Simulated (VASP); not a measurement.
The system is OsO2.

```
Os O
1.0
     4.50030    0.00000    0.00000
     0.00000    4.50030    0.00000
     0.00000    0.00000    3.18390
Os O
2 4
Direct
  0.00000 0.00000 0.00000
  0.50000 0.50000 0.50000
  0.30810 0.30810 0.00000
  0.19190 0.80810 0.50000
  0.69190 0.69190 0.00000
  0.80810 0.19190 0.50000
```

Base run:

| Item | Value |
| --- | --- |
| Program | VASP 6.6.1 |
| Functional | PBEsol |
| Potentials or basis | VASP PAW PBE potentials, release 64 (Os, O) |
| Cutoff | 520 eV |
| k mesh | 5 × 5 × 7 |
| Occupations | gaussian, width 0.05 eV |
| Spin | collinear spin, antiferromagnetic start |
| Starting moments | [1.0, -1.0, 0.0, 0.0, 0.0, 0.0] μB |
| Hubbard terms | Os d U = 2 eV |

Its results: band gap on the k mesh none (metal or under the smearing width); pressure 0.1 GPa; net moment 0.00 μB per cell; largest force 0.327 eV/Å.

**Question.** The run is repeated on the same cell with these changes: spin from collinear spin, antiferromagnetic start to collinear spin, ferromagnetic start; moments at the start from [1.0, -1.0, 0.0, 0.0, 0.0, 0.0] to [1.0, 1.0, 0.0, 0.0, 0.0, 0.0]. What comes out?

**Answer.** Band gap on the k mesh none (metal or under the smearing width); pressure -2.7 GPa; net moment -0.05 μB per cell; largest force 0.170 eV/Å.

Caveats: the PAW data sets were made with another functional, which shifts forces and pressure a little.

Cost: of two timed runs behind this (PBEsol+U single point; inputs of 6 atoms), the shorter took 72 s of wall time and the longer 73 s, on one MPI rank of Intel Xeon Platinum 8259CL (Skylake/Cascade Lake). Launch command: `mpirun -np 1 vasp_std > vasp.out`. The hosts were shared, so the times are rough.
